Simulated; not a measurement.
# InSe: states over the whole Brillouin zone

Is InSe a metal, and what do its states look like over the zone? Levels and slopes are computed on a dense mesh; the geometry is as given.

The COD entry's cell or inner coordinates are ideal or old and differ from later refinements, so a difference from it is no clean test against experiment.

Computed with an electronic-structure code (DFT PBE, spin-orbit coupling, plane waves, PAW; levels and slopes on a dense k mesh at the converged density, unless a step's input says otherwise).

## Step 1: The starting structure

It takes space group R3m (No. 160, trigonal). Conventional cell: a = 4.000 Å, b = 4.000 Å, c = 25.320 Å, α = 90.00°, β = 90.00°, γ = 120.00°. In (site symmetry 3m) is surrounded by 3 Se at 2.64 Å and 1 In at 2.82 Å. In (site symmetry 3m) is surrounded by 3 Se at 2.63 Å and 1 In at 2.82 Å. Around Se (site symmetry 3m) lie 3 In at 2.64 Å. Se (site symmetry 3m) is surrounded by 3 In at 2.63 Å.

Structure file:

```xyz
4
Lattice="2.0000 1.1547 8.4400 -2.0000 1.1547 8.4400 0.0000 -2.3094 8.4400" Properties=species:S:1:pos:R:3 pbc="T T T"
In    0.0000    0.0000    0.0000
In    0.0000    0.0000   22.4994
Se    0.0000    0.0000    9.7102
Se    0.0000    0.0000    4.3525
```

The structure comes from the Crystallography Open Database and is not relaxed.

## Step 2: The run

Input file input.yaml:

```yaml
crystal:
  lattice:
    - [2.0, 1.15470054, 8.44]
    - [-2.0, 1.15470054, 8.44]
    - [0.0, -2.30940108, 8.44]
  atoms:
    - { symbol: In, position: [0.0, 0.0, 0.0] }
    - { symbol: In, position: [0.8886, 0.8886, 0.8886] }
    - { symbol: Se, position: [0.3835, 0.3835, 0.3835] }
    - { symbol: Se, position: [0.1719, 0.1719, 0.1719] }
basis:
  ecutwfc: 420
kpoints:
  mp_grid: { grid: [12, 12, 12] }
hamiltonian:
  xc: pbe
scf:
  occupations: { method: gaussian, width: 0.05 }
output:
  forces: true
  eigenvalues: true
  eigenstates:
    nscf_kmesh: { grid: [12, 12, 12] }
    top_band: c12
    de_dk: true
    localisation: true
  stress: true
checkpoint:
  write: ck
  compress: false
  write_wavefunctions: false
  write_every: 100000
magnetization:
  noncollinear: true
  spin_orbit: true
```

The run is started by

```sh
dft run input.yaml --threads 1 --pin off --max-ram 3072MiB --backend cpu --events-out ev --progress --plain --runs-dir out
```

Q: Predict the outcome of this session. Wanted: gap; valence top; conduction bottom.

The runs gave:

```
         quantity                                                                                                                                                 value
              gap                                                                                                                                       0.42 eV, direct
      valence top  one maximum at T, principal masses 0.050, 1.22 and 1.22 mₑ (mean of a spin-orbit pair that splits linearly in k, by up to ±0.12 eV Å along the axes)
conduction bottom  one minimum at T, principal masses 0.052, 0.12 and 0.12 mₑ (mean of a spin-orbit pair that splits linearly in k, by up to ±0.10 eV Å along the axes)
```

In words: The gap is direct, 0.42 eV at this level of theory. Against the measured gap of InSe, 1.34 eV (an exciton energy, a little under the gap; 10 K; “The Interaction of Hydrogen with the van der Waals Crystal γ-InSe”, 2020, pmc:7321205), the calculated 0.42 eV is off by -0.92 eV. 2 values of this kind are on record (1.25 to 1.34 eV); this one was drawn at random, those with a stated uncertainty first. The geometry is not relaxed, and temperature is missing.

These are semilocal Kohn-Sham gaps, which aren't the measured quantity. Such gaps usually fall short of the measured ones.

**Sources of the measured values.**

From “The Interaction of Hydrogen with the van der Waals Crystal γ-InSe”, 2020, pmc:7321205, for a bulk crystal of InSe at 10 K: band gap 1.34 ± 0.002 eV (an exciton energy, a little under the gap).

Time and hardware: the run behind this (4 atoms in its input) needed 15 min of wall time on one thread of Arm Neoverse V2, with a peak memory of 2.2 GiB. The host was shared, so the time is rough. The program was a development build.
